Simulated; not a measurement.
## How far is PAW off for Pa?

```
Pa
1.0
    -2.00023    2.00023    1.57334
     2.00023   -2.00023    1.57334
     2.00023    2.00023   -1.57334
Pa
1
Direct
  0.00000 0.00000 0.00000
```

The cell is COD entry 1537782, as deposited and not checked against the literature; nothing was relaxed. The listed cell was then made from it by scaling, straining or moving an atom.

Semilocal functionals without a Hubbard term describe localised f shells poorly; where the shell is localised, the real material differs.

Spin–orbit coupling is left out, though it moves levels of the heavy atoms by tenths of an eV or more.

Methods: DFT, PBE, PAW with the program's default frozen-core files, scalar-relativistic; DFT, PBE, all-electron PAW with datasets made for the crystal, scalar-relativistic; DFT, PBE, all-electron LAPW, scalar-relativistic.

For PAW: a Γ-centred 13×13×12 k mesh, Fermi–Dirac smearing of 0.05 eV, cutoff 420 eV, no spin polarisation; this mesh doesn't keep the crystal's whole symmetry, which leaves small spurious terms. The crystal-made all-electron datasets (AE datasets) take a cutoff of 300 eV at this cell. LAPW targets a basis error of 0.5 meV/atom. The runs share mesh, smearing and spin set-up. Plane-wave (PAW) pressures include the program's estimate of the Pulay term.

Stress and pressure are positive in compression.

The change that made this cell: z strained by -3 % at fixed volume.

No spin–orbit coupling: at heavy atoms the gradients can be off by tens of per cent for that reason.

In a metal, gradients converge slowly with the k mesh: the values move by tens of per cent from one mesh to another, at times in sign, so only the comparison on one mesh counts.

```csv
quantity,PAW,AE datasets,LAPW
pressure (GPa),-1.42,-1.37,-1.37
stress xx (GPa),?,-3.27,-3.27
stress zz (GPa),?,2.43,2.43
stress yz (GPa),-0.11,-0.11,-0.11
stress xz (GPa),-0.11,-0.11,-0.11
stress xy (GPa),-0.15,-0.15,-0.15
field gradient Vzz at Pa (10²¹ V/m²),?,24.92,–
```

**Question.** Fill in "PAW" for the row "stress xx (GPa)".

**Answer.** -3.32.

**Question.** What belongs in the row "field gradient Vzz at Pa (10²¹ V/m²)", column "PAW"?

**Answer.** 25.77.

**Question.** Give the missing entry: row "stress zz (GPa)", column "PAW".

**Answer.** 2.37.

Cost: 3 timed runs behind this needed 11 to 66 s of wall time each, on one thread (processor not recorded). The program was a development build.
